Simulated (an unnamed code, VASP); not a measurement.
## GeS in VASP and in the unnamed code

INCAR

```
SYSTEM = GeS
ALGO = Fast ; EDIFF = 1E-6
ENCUT = 520 ; GGA = PE
ISIF = 2 ; ISMEAR = 0
IVDW = 12 ; LASPH = .True.
LCHARG = .False. ; LREAL = .False.
LWAVE = .False. ; NBANDS = 28
NELM = 100 ; PREC = Accurate
SIGMA = 0.1
```

Contents of KPOINTS:

```
k-points
0
Gamma
  6 6 6
  0 0 0
```

POSCAR

```
GeS
1.0
    1.9341189539     -5.5289978241      0.0000000000
    1.9341189539      5.5289978241      0.0000000000
    0.0000000000      0.0000000000      3.8617507100
Ge S
2 2
Direct
    0.8616998500      0.1383001500      0.2500000000
    0.1383001500      0.8616998500      0.7500000000
    0.6490967200      0.3509032800      0.2500000000
    0.3509032800      0.6490967200      0.7500000000
```

Input for the unnamed code:

```yaml
crystal:
  lattice:
    - [1.9341189539, -5.5289978241, 0.0]
    - [1.9341189539, 5.5289978241, 0.0]
    - [0.0, 0.0, 3.86175071]
  atoms:
    - { symbol: Ge, position: [0.86169985, 0.13830015, 0.25] }
    - { symbol: Ge, position: [0.13830015, 0.86169985, 0.75] }
    - { symbol: S, position: [0.64909672, 0.35090328, 0.25] }
    - { symbol: S, position: [0.35090328, 0.64909672, 0.75] }
basis:
  ecutwfc: 420
kpoints:
  mp_grid: { grid: [6, 6, 6] }
hamiltonian:
  xc: pbe
  dispersion: d3bj
scf:
  occupations: { method: gaussian, width: 0.1 }
output:
  forces: true
  stress: true
  eigenvalues: true
```

Measurements of this composition are mostly on another form, of space group No. 62.

Alike in both runs: task single point; functional PBE; dispersion D3(BJ); k mesh 6 × 6 × 6; occupations gaussian, width 0.1 eV; no spin polarisation.

|  | VASP | unnamed code |
| --- | --- | --- |
| version | VASP 6.6.1 | unnamed code |
| potentials or method | VASP PAW PBE potentials, release 64 (Ge_d, S) | scalar-relativistic, plane waves, PAW |
| plane-wave cutoff (eV) | 520 | 420 |
| valence electrons in the cell | 40 | 40 |

```tsv
	VASP	unnamed code	unnamed code less VASP
gap on the k mesh at the Fermi level (eV)	0.50	0.51	+0.005
least direct gap on the mesh (eV)	1.06	1.06	+0.001
pressure (GPa)	0.0	0.1	+0.08
largest component of the traceless stress (GPa)	0.22	0.29	+0.075
rms of the force components (eV/Å)	0.136	0.141	+0.0047
```

Atom by atom the forces differ by 0.006 eV/Å (rms over components). The unnamed code warned: «dispersion_switch_in_reach».

A k mesh can miss the band edges.

Time and hardware:

- unnamed code: 1.6 s of wall time on 4 threads of an Arm Neoverse V1, started by `dft run input.yaml --threads 4 --pin off --max-ram 9216MiB --backend cpu --events-out ev --progress --plain --runs-dir out`.

Each time is that of a single run on a host shared with other jobs, which can slow it. A time includes anything else that the run computed. The unnamed code was a development build.
